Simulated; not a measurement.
# LaIn3: energy against volume and a worked fit

```xyz
4
Lattice="4.7741 0.0000 0.0000 0.0000 4.7741 0.0000 0.0000 0.0000 4.7741" Properties=species:S:1:pos:R:3 pbc="T T T"
La    0.0000    0.0000    0.0000
In    2.3870    2.3870    0.0000
In    0.0000    2.3870    2.3870
In    2.3870    0.0000    2.3870
```

The cell comes from a database or a generator and needn't be the stable form of this composition.

The cell was scaled at fixed shape and fractions and run with an electronic-structure code, all-electron LAPW, scalar-relativistic; PBEsol, k mesh 6 × 6 × 6 on the cell of 4 atoms, fermi-dirac occupations of 0.05 eV, no spin polarisation, no spin-orbit coupling. Energies are those that the program minimises, any entropy of the smearing included. For a metal such a mesh isn't converged to the digits shown.

```tsv
V (Å³/atom)	energy over the lowest row (meV/atom)
25.5699	1.90
26.1139	0.00
26.6580	2.16
27.2020	7.92
27.7461	16.90
28.2901	?
28.8341	43.12
```

Task: Fit the third-order Birch-Murnaghan form, give V0, B0 and B′, and predict the energy left open.

Result: With y = (V0/V)^(2/3), E = E0 + (9 V0 B0/16) [(y - 1)³ B′ + (y - 1)² (6 - 4y)]. Least squares through the rows shown give V0 = 26.0861 Å³/atom, E0 = 0.00 meV, B0 = 57.51 GPa (1 eV/Å³ = 160.218 GPa) and B′ = 4.58, with a largest miss of 0.01 meV. At V = 28.2901 the form with these constants gives 28.74 meV; the run gave 28.74 meV an atom.

Timing: the PBEsol equation of state behind this (4 atoms in its input) needed 39 s on 4 threads of Arm Neoverse V2. The host was shared, and the program was a development build.
